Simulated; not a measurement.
The system is NiTe2 (Melonite).

```
CELL_PARAMETERS angstrom
3.86100 0.00000 0.00000
-1.93050 3.34372 0.00000
0.00000 0.00000 5.29700
ATOMIC_POSITIONS crystal
Te 0.66667 0.33333 0.75000
Te 0.33333 0.66667 0.25000
Ni 0.00000 0.00000 0.00000
```

Base run:

- Program: an electronic-structure code
- Functional: PBEsol
- Potentials or basis: built-in PAW
- Cutoff: 420 eV (not typed: the program's choice for these potentials)
- k mesh: 7 × 7 × 4
- Occupations: fermi-dirac, width 0.05 eV
- Spin: collinear spin, ferromagnetic start
- Starting moments: [0.0, 0.0, 1.2] μB
- Fixed moment: 1.2 μB

Its results: pressure -2.1 GPa; site moments Te +0.16; Ni +0.51 μB; largest force 0.042 eV/Å.

Question: The run is repeated on the same cell with these changes: fixed moment from 1.2 μB to 2 μB; moments at the start from [0.0, 0.0, 1.2] to [0.0, 0.0, 2.0]. What comes out?

Answer: Pressure 0.2 GPa; site moments Te +0.28; Ni +0.79 μB; largest force 0.302 eV/Å.

Caveats: the total moment is fixed, so each spin has its own Fermi level; a cell with one magnetic atom can't hold antiferromagnetic order, which such compounds often take; the PAW data sets come from PBE, with cores solved anew for the run's functional, which leaves a small shift of forces and pressure; the thresholds are loose for stress.

Of two timed runs behind this (PBEsol single point; inputs of 3 atoms), the shorter took 5.2 s of wall time and the longer 5.5 s, on 2 threads of Arm Neoverse V2. Launch command: `dft run input.yaml --threads 2 --pin off --max-ram 5632MiB --backend cpu --events-out ev --progress --plain --runs-dir out`. The hosts were shared with other jobs. The program was a development build.
